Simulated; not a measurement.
# MgTe (Fm-3m): settings compared

One crystal, MgTe, is run at these levels: RPBE, revPBE, BLYP; tasks: relaxation of cell and atoms.

Everything below comes from runs of the program. Logs are shortened: lines on timing, memory, paths and dates and some standing lists are left out, and cuts for length are marked.

### Step 1. The structure

Symmetry: Fm-3m, No. 225, cubic system. The conventional cell has a = 5.945 Å, b = 5.945 Å, c = 5.945 Å, α = 90.00°, β = 90.00°, γ = 90.00°. Around Te (site symmetry m-3m) lie 6 Mg at 2.97 Å. Mg (site symmetry m-3m) is surrounded by 6 Te at 2.97 Å.

The cell comes from a database or a generator and needn't be the stable form of this composition.

### Step 2. Relaxation of cell and atoms, RPBE

The input, input.yaml:

```yaml
crystal:
  lattice:
    - [0.0, 2.97239522, 2.97239522]
    - [2.97239522, 0.0, 2.97239522]
    - [2.97239522, 2.97239522, 0.0]
  atoms:
    - { symbol: Te, position: [0.5, 0.5, 0.5] }
    - { symbol: Mg, position: [0.0, 0.0, 0.0] }
hamiltonian:
  xc: rpbe
  pseudopotentials: { kind: paw }
kpoints:
  mp_grid: { grid: [8, 8, 8] }
scf:
  occupations: { method: fermi_dirac, width: 0.05 }
output:
  forces: true
  stress: true
  eigenvalues: true
  write_density: true
  write_potential: true
  elf: true
  volumetric_format: npy
relax:
  f_tol: 0.01
  max_steps: 40
  cell: { stress_tol: 0.05 }
```

Potentials or basis: built-in PAW.

Started as:

```
$ dft run input.yaml --threads 2 --pin off --max-ram 5632MiB --backend cpu --events-out ev --progress --plain --runs-dir out
```

The program printed:

```text
Warning: RAYON_NUM_THREADS=2 ignored (pool sized by the plan → 2); use --threads N
Engine: dft, aarch64-unknown-linux-gnu
Pseudopotentials: kind: paw
Pseudopotential: Te, paw, valence charge 16, recommended cutoff 420 eV (normal), Te.paw
Pseudopotential: Mg, paw, valence charge 10, recommended cutoff 420 eV (normal), Mg.paw
Functional definition: RPBE
  parameter kappa = 0.804
  parameter beta = 0.06672455060314922
  exchange = rpbe_x(kappa = kappa, mu = beta*pi^2/3)
  correlation = pbe_c(beta = beta)
Crystal: 2 atoms, lattice volume = 52.523 Å³
Basis set: ecut = 420 eV, 965 PW (Γ), exchange–correlation on 60×60×60 points (8 copies of the dense FFT grid, shifted against one another)
Bands: 17, of which v1, the nominal top of the filled ones, is band 13 counted from 1 (12 counted from 0)
Symmetry: 48 space group operations
Space group: Fm-3m (ITA 225), of the structure as read, at distance tolerance 3.7e-5 Å
k-points: 29 of 512
Non-local potential: Te, projectors of the file, l = 0: 2, l = 1: 2, l = 2: 2, l = 3: 2
Non-local potential: Mg, projectors of the file, l = 0: 3, l = 1: 2, l = 2: 1
PAW form: soft (Blöchl's): semilocal exchange-correlation on the pseudo side does not see the compensation charge
PAW frozen core: Te, regenerated for the run's functional, and the local potential with it (the file was generated under x = pbe(κ = 0.804, μ = 0.2195149727645171), c = pbe(β = 0.06672455060314922))
PAW frozen core: Mg, regenerated for the run's functional, and the local potential with it (the file was generated under x = pbe(κ = 0.804, μ = 0.2195149727645171), c = pbe(β = 0.06672455060314922))
PAW one-centre angular grid: Te, 590 points (default); XC on 64 Gauss nodes
PAW one-centre angular grid: Mg, 110 points (default); XC on 64 Gauss nodes
Initial density: superposition of atomic densities (neutral atoms: chi_scale 0, normalization atom), corrected by the library's trained network
Initial wavefunctions: pseudopotential atomic-orbital guess
Functional: x = rpbe, c = pbe(β = 0.06672455060314922)
SCF iter   1: F=—  HF=-8917.054044 eV  |F-HF|=—  |Δ(HF+E_count)|=         —  Δρ=2.36e-3  dr2=1.47e-3  ethr=1.77e-3  ⟨swp⟩=6.0  Hψ=2592  notcnv=0
preconditioner: auto → none  [insulator: Δε(μ)=0.547 eV  Ē_g=9.571 eV  σ=0.050 eV  W_gap=0.99  n_scr=14 (ndim 8)  ℏωp=14.5 eV  f_vac=0.000  D(μ)=0.00/eV (n_scr^D=0)  ε∞_Penn≈3.3]
SCF iter   2: F=—  HF=-8917.052555 eV  |F-HF|=—  |Δ(HF+E_count)|=   1.49e-3  Δρ=7.72e-4  dr2=4.12e-4  ethr=5.65e-6  ⟨swp⟩=3.2  Hψ=1253  notcnv=0
SCF iter   3: F=—  HF=-8917.052592 eV  |F-HF|=—  |Δ(HF+E_count)|=   3.64e-5  Δρ=2.65e-4  dr2=4.20e-5  ethr=1.58e-6  ⟨swp⟩=2.3  Hψ=741  notcnv=0
SCF iter   4: F=—  HF=-8917.052600 eV  |F-HF|=—  |Δ(HF+E_count)|=   8.43e-6  Δρ=8.48e-5  dr2=3.32e-6  ethr=1.62e-7  ⟨swp⟩=2.0  Hψ=752  notcnv=0
iter 5 did not close the SCF: its close was put off for the readings that it lacked (scf_convergence_deferred on its scf_iter line)
SCF iter   5: F=-8917.052604 eV  HF=-8917.052604 eV  |F-HF|=1.20e-7  |Δ(HF+E_count)|=   3.94e-6  Δρ=9.65e-6  dr2=2.18e-8  ethr=1.28e-8  ⟨swp⟩=2.9  Hψ=842  notcnv=0
SCF iter   6: F=-8917.052604 eV  HF=-8917.052604 eV  |F-HF|=0.00e0  |Δ(HF+E_count)|=   1.36e-7  Δρ=9.92e-7  dr2=3.19e-10  ethr=8.39e-11  ⟨swp⟩=6.9  Hψ=3285  notcnv=0
SCF 1 converged in 6 iterations: F = -8917.052604 eV  dr2 = 3.19e-10
relax step   1: F+E_penalty+E_count = -8917.05260411 eV  Δ(F+E_penalty+E_count) = +0.000e0 eV  max|allowed force component| = 1.819e-29 eV/Å  Δτ_max = 0.0000 Å  P = +2.142 GPa  Ω = 52.523 Å³  (6 SCF iters, dr2 threshold 1.00e-7 eV, accepted)
Crystal: 2 atoms, lattice volume = 55.678 Å³
Basis set: ecut = 420 eV, 1067 PW (Γ), exchange–correlation on 60×60×60 points (8 copies of the dense FFT grid, shifted against one another)
Initial density: handed on by an earlier stage of this run
Initial wavefunctions: those handed on with the density
iter 1 solved again at ethr=6.82e-6 eV; its pass at ethr=3.10e-3 eV (dr2=1.77e-3 eV) is discarded
SCF iter   1: F=—  HF=-8917.067461 eV  |F-HF|=—  |Δ(HF+E_count)|=         —  Δρ=1.39e-3  dr2=1.86e-3  ethr=6.82e-6  ⟨swp⟩=2.0  Hψ=3408  notcnv=0
preconditioner: auto → none  [insulator: Δε(μ)=0.571 eV  Ē_g=9.313 eV  σ=0.050 eV  W_gap=0.99  n_scr=14 (ndim 8)  ℏωp=14.1 eV  f_vac=0.001  D(μ)=0.00/eV (n_scr^D=0)  ε∞_Penn≈3.3]
SCF iter   2: F=—  HF=-8917.066655 eV  |F-HF|=—  |Δ(HF+E_count)|=   8.06e-4  Δρ=5.70e-4  dr2=1.91e-4  ethr=6.82e-6  ⟨swp⟩=2.1  Hψ=946  notcnv=0
SCF iter   3: F=—  HF=-8917.066700 eV  |F-HF|=—  |Δ(HF+E_count)|=   4.45e-5  Δρ=2.66e-4  dr2=3.29e-5  ethr=7.36e-7  ⟨swp⟩=2.0  Hψ=609  notcnv=0
SCF iter   4: F=—  HF=-8917.066727 eV  |F-HF|=—  |Δ(HF+E_count)|=   2.74e-5  Δρ=4.74e-5  dr2=1.68e-6  ethr=1.27e-7  ⟨swp⟩=2.0  Hψ=609  notcnv=0
SCF iter   5: F=-8917.066728 eV  HF=-8917.066728 eV  |F-HF|=4.12e-8  |Δ(HF+E_count)|=   9.45e-7  Δρ=9.44e-6  dr2=3.34e-8  ethr=7.69e-10  ⟨swp⟩=11.8  Hψ=4132  notcnv=0
SCF 2 converged in 5 iterations: F = -8917.066728 eV  dr2 = 3.34e-8
  Residual-converged pass: ⟨swp⟩=1.0  Hψ=609  notcnv=0  max |occ|·‖R‖ = 6.9e-9 eV (tolerance 1.0e-8 eV)  dr2=3.34e-8  dr2_onsite=5.79e-9  max |Δocc| = 7.9e-13
relax step   2: F+E_penalty+E_count = -8917.06672786 eV  Δ(F+E_penalty+E_count) = -1.412e-2 eV  max|allowed force component| = 4.247e-29 eV/Å  Δτ_max = 0.0000 Å  P = -0.545 GPa  Ω = 55.678 Å³  energy of the carried Pulay correction = -2.759e-4 eV  (5 SCF iters, dr2 threshold 2.00e-7 eV, accepted)
Crystal: 2 atoms, lattice volume = 55.008 Å³
iter 1 solved again at ethr=2.33e-7 eV; its pass at ethr=3.10e-3 eV (dr2=6.06e-5 eV) is discarded
SCF iter   1: F=—  HF=-8917.068044 eV  |F-HF|=—  |Δ(HF+E_count)|=         —  Δρ=2.84e-4  dr2=7.66e-5  ethr=2.33e-7  ⟨swp⟩=3.0  Hψ=3293  notcnv=0
preconditioner: auto → none  [insulator: Δε(μ)=0.523 eV  Ē_g=9.343 eV  σ=0.050 eV  W_gap=0.99  n_scr=14 (ndim 8)  ℏωp=14.2 eV  f_vac=0.000  D(μ)=0.01/eV (n_scr^D=0)  ε∞_Penn≈3.3]
SCF iter   2: F=—  HF=-8917.068018 eV  |F-HF|=—  |Δ(HF+E_count)|=   2.58e-5  Δρ=1.15e-4  dr2=7.63e-6  ethr=2.33e-7  ⟨swp⟩=2.0  Hψ=841  notcnv=0
SCF iter   3: F=—  HF=-8917.068019 eV  |F-HF|=—  |Δ(HF+E_count)|=   5.90e-7  Δρ=5.29e-5  dr2=1.24e-6  ethr=2.93e-8  ⟨swp⟩=2.0  Hψ=609  notcnv=0
SCF iter   4: F=-8917.068020 eV  HF=-8917.068020 eV  |F-HF|=1.08e-8  |Δ(HF+E_count)|=   8.73e-7  Δρ=1.02e-5  dr2=7.57e-8  ethr=7.69e-10  ⟨swp⟩=8.2  Hψ=3716  notcnv=0
SCF 3 converged in 4 iterations: F = -8917.068020 eV  dr2 = 7.57e-8
relax step   3: F+E_penalty+E_count = -8917.06801986 eV  Δ(F+E_penalty+E_count) = -1.292e-3 eV  max|allowed force component| = 6.541e-30 eV/Å  Δτ_max = 0.0000 Å  P = -0.039 GPa  Ω = 55.008 Å³  energy of the carried Pulay correction = -2.186e-4 eV  (4 SCF iters, dr2 threshold 2.00e-7 eV, accepted)
Initial wavefunctions: pseudopotential atomic-orbital guess (no wavefunctions were taken with the density)
iter 1 solved again at ethr=5.77e-7 eV; its pass at ethr=3.10e-3 eV (dr2=1.50e-4 eV) is discarded
SCF iter   1: F=—  HF=-8917.067391 eV  |F-HF|=—  |Δ(HF+E_count)|=         —  Δρ=2.77e-4  dr2=1.14e-6  ethr=5.77e-7  ⟨swp⟩=3.0  Hψ=3895  notcnv=0
preconditioner: auto → none  [insulator: Δε(μ)=0.532 eV  Ē_g=9.348 eV  σ=0.050 eV  W_gap=0.99  n_scr=14 (ndim 8)  ℏωp=14.2 eV  f_vac=0.000  D(μ)=0.00/eV (n_scr^D=0)  ε∞_Penn≈3.3]
SCF iter   2: F=—  HF=-8917.068017 eV  |F-HF|=—  |Δ(HF+E_count)|=   6.26e-4  Δρ=1.38e-4  dr2=2.36e-7  ethr=4.37e-9  ⟨swp⟩=2.1  Hψ=782  notcnv=0
SCF iter   3: F=—  HF=-8917.068217 eV  |F-HF|=—  |Δ(HF+E_count)|=   2.00e-4  Δρ=2.07e-5  dr2=3.14e-8  ethr=9.09e-10  ⟨swp⟩=2.1  Hψ=733  notcnv=0
SCF iter   4: F=—  HF=-8917.068221 eV  |F-HF|=—  |Δ(HF+E_count)|=   4.15e-6  Δρ=3.86e-6  dr2=5.13e-10  ethr=1.21e-10  ⟨swp⟩=2.8  Hψ=765  notcnv=0
SCF iter   5: F=-8917.068221 eV  HF=-8917.068221 eV  |F-HF|=4.47e-10  |Δ(HF+E_count)|=   1.52e-7  Δρ=3.00e-7  dr2=1.51e-11  ethr=1.00e-12  ⟨swp⟩=5.5  Hψ=2761  notcnv=0
SCF 4 converged in 5 iterations: F = -8917.068221 eV  dr2 = 1.51e-11
relax step   4: F+E_penalty+E_count = -8917.06822103 eV  Δ(F+E_penalty+E_count) = -2.012e-4 eV  max|allowed force component| = 7.412e-30 eV/Å  Δτ_max = 0.0000 Å  P = -0.041 GPa  Ω = 55.008 Å³  stress off target by 4.09e-2 GPa  SCF on the basis re-selected at this cell (its energy is not comparable with the rows above)  (5 SCF iters)
basis re-selected at this cell: Δ(F+E_penalty+E_count) = -2.012e-4 eV, ΔP = -0.001 GPa vs the last step (what re-selecting the basis moved, of the pressure what is left beyond the Pulay correction that the steps carried, after the strain that the cell walked since its last selection, with what the two solves' SCF thresholds leave and, on support functions, any second-order correction that the steps lacked; it is no measure of the basis error at this ecutwfc). This SCF's stress stands 4.09e-2 GPa from its target on what of the cell is left free (relax.cell.stress_tol is 5.00e-2 GPa) and its largest allowed force component is 7.41e-30 eV/Å (relax.f_tol is 1.00e-2 eV/Å): within both
SCF converged after 5 iterations
Free energy (F): -8917.068221 eV
Harris-Foulkes:  -8917.068221 eV  (|F-HF|=4.47e-10)
Internal energy: -8917.068138 eV  (E = F + TS)
E sigma→0 (E₀):  -8917.068179 eV
Entropy (-TS):   -0.000083 eV (-0.042 meV/atom)
Fermi energy:    7.510343 eV
--- Per-component energies (eV) ---
  E_band       = -612.295173
  E_kinetic    = 255.889436
  E_local      = -2845.887216  (includes V_loc(G=0)·N_el)
  E_nonlocal   = -215.525926
  E_hartree    = 1371.890462
  E_xc         = -153.485550
  E_vxc        = -141.410432  (∫ρ·V_xc dr)
  E_paw        = -4967.437673  (= ΣΔE_a)
  E_vpaw       = -409.141857  (= ΣTr[D̂ρ^β])
  E_aug_tail   = -0.000188  (compensation charges beyond the density's cutoff)
  E_ewald      = -2362.446956
  E_core_change = -0.064526  (= ΣΔE_core)
  E_smearing   = -0.000083  (= −TS)
  E_closure    = 0.000000  (closes the sum)
  Σ components = -8917.068221   (vs F -8917.068221, Δ=0.00e0)
--- Forces (eV/Å), atoms counted from 1 ---
  atom   1  Te     0.00000000     0.00000000     0.00000000
  atom   2  Mg    -0.00000000     0.00000000     0.00000000
  max |Σ_I F_I| component: 1.46e-29 eV/Å
--- Stress (GPa, compression-positive) ---
       -0.040864      -0.000000       0.000000
       -0.000000      -0.040864      -0.000000
        0.000000      -0.000000      -0.040864
  P = ⅓ Tr σ = -0.0409 GPa (-0.409 kbar)
--- Band table (eV; the first three rows and the last of 29) ---
  k-point 0: bands = ["-69.1521", "-35.7201", "-35.7201", "-35.7201", "-28.4595", "-28.4595", "-28.4503", "-28.4503", "-28.4503", "-3.9405", "7.2049", "7.2049", "7.2049", "9.2522", "13.2828", "13.2828", "13.2828"]
  k-point 1: bands = ["-69.1521", "-35.7202", "-35.7201", "-35.7201", "-28.4595", "-28.4595", "-28.4502", "-28.4501", "-28.4501", "-3.8211", "6.0470", "7.1230", "7.1230", "10.1391", "13.0811", "13.4128", "13.4128"]
  k-point 2: bands = ["-69.1521", "-35.7205", "-35.7202", "-35.7202", "-28.4594", "-28.4594", "-28.4500", "-28.4497", "-28.4497", "-3.4983", "4.4046", "6.9472", "6.9472", "10.6158", "12.6089", "12.6089", "13.5479"]
  k-point 28: bands = ["-69.1521", "-35.7206", "-35.7206", "-35.7205", "-28.4599", "-28.4588", "-28.4495", "-28.4495", "-28.4480", "-2.5730", "4.1982", "4.1982", "4.6446", "10.4073", "12.4698", "13.6366", "13.6366"]
--- Relaxed structure (3 steps of the walk, 3 accepted, 1 SCFs on fresh bases) ---
  F+E_penalty+E_count = -8917.06822103 eV   max|allowed force component| = 7.412e-30 eV/Å   (the final SCF, on the basis selected at the relaxed cell)
  cell:  # Å, volume = 55.0077 Å³
    - [-1.9107645123358464e-34, 3.018546481162518, 3.018546481162518]
    - [3.018546481162518, 2.165533113980625e-34, 3.018546481162518]
    - [3.018546481162518, 3.018546481162518, 2.292917414803015e-34]
  atoms:
    - { symbol: Te, position: [0.5, 0.5, 0.5] }
    - { symbol: Mg, position: [-5.399489305766745e-36, 9.449106285188484e-36, 1.4848595591008015e-35] }
```

Wall time 3.5 s (2 threads of Arm Neoverse V2, shared host); peak memory 0.32 GiB.

Results:

```yaml
Free_energy: -8917.0682 eV
Relaxed_volume: 27.50 Å³/atom
Relaxed_cell: a = 4.269 Å, b = 4.269 Å, c = 4.269 Å, α = 60.00°, β = 60.00°, γ = 60.00°
Space_group_after_relaxing_to_0.05_Å: Fm-3m (No. 225)
Energy_gained_by_relaxing: 7.8 meV/atom
Ionic_steps: 4
Pressure_after_relaxing: 0.0 GPa
Band_gap_on_the_k_mesh: 0.53 eV, indirect (least direct gap 2.05 eV)
```

The path:
| step | energy change (eV) | largest force (eV/Å) | volume (Å³) |
| --- | --- | --- | --- |
| 1 | 0.0000 | 0.0000 | 52.52 |
| 2 | -0.0141 | 0.0000 | 55.68 |
| 3 | -0.0154 | 0.0000 | 55.01 |
| 4 | -0.0156 | 0.0000 | 55.01 |

Final structure:
```xyz
2
Lattice="0.0000 3.0185 3.0185 3.0185 0.0000 3.0185 3.0185 3.0185 0.0000" Properties=species:S:1:pos:R:3 pbc="T T T"
Te    3.0185    3.0185    3.0185
Mg    0.0000    0.0000    0.0000
```

Levels at points of the mesh, in eV from the valence-band top:
```csv
k point,band 10,band 11,band 12,band 13,band 14,band 15,band 16,band 17
"(0.00, 0.00, 0.00)",-11.15,0.00,0.00,0.00,2.05,6.08,6.08,6.08
"(0.00, 0.00, -0.50)",-10.12,-4.57,-0.47,-0.47,3.22,4.50,4.50,6.02
"(0.00, -0.50, -0.50)",-9.81,-3.82,-1.69,-1.69,0.53,3.28,9.82,9.82
```

Caveat: the plane-wave basis is chosen anew once the cell has moved, so the energies of steps on either side of that aren't comparable; spin-orbit coupling is left out, which moves the levels of the heavy elements; the PAW data sets come from PBE, with cores solved anew for the run's functional, which leaves a small shift of forces and pressure. A k mesh can miss the band edges.

[end of part 1 of 2]
